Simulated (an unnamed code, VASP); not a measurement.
Two plane-wave programs on MgSb

```
Sb Mg
1.0
     0.00000    3.03424    3.03424
     3.03424    0.00000    3.03424
     3.03424    3.03424    0.00000
Sb Mg
1 1
Cartesian
  3.0342 3.0342 3.0342
  0.0000 0.0000 0.0000
```

Change from the starting cell: volume scaled by 1.06.

Alike in both runs: task single point; functional PBE; k mesh 8 × 8 × 8; occupations fermi-dirac, width 0.05 eV; no spin polarisation.

|  | VASP | unnamed code |
| --- | --- | --- |
| version | VASP 6.6.1 | unnamed code |
| potentials or method | VASP PAW PBE potentials, release 64 (Sb, Mg) | unnamed-code PAW |
| plane-wave cutoff (eV) | 520 | 420 |
| valence electrons in the cell | 7 | 25 |

|  | VASP | unnamed code | unnamed code less VASP |
| --- | --- | --- | --- |
| gap on the k mesh at the Fermi level (eV) | none | none | - |
| pressure (GPa) | -2.4 | -2.4 | +0.03 |

A gap of «none» marks a metal or a gap that the smearing closes. The two sets of potentials don't hold the same shells in valence.

Spin-orbit coupling is left out, which matters for the levels of Sb.

Cost of the runs:

- unnamed code: 0.95 s of wall time on 2 threads of an Arm Neoverse V1, started by `dft run input.yaml --threads 2 --pin off --max-ram 5120MiB --backend cpu --events-out ev --progress --plain --runs-dir out`.

Each time is that of a single run on a shared host, so it is rough. A time includes anything else that the run computed. The unnamed code was a development build.
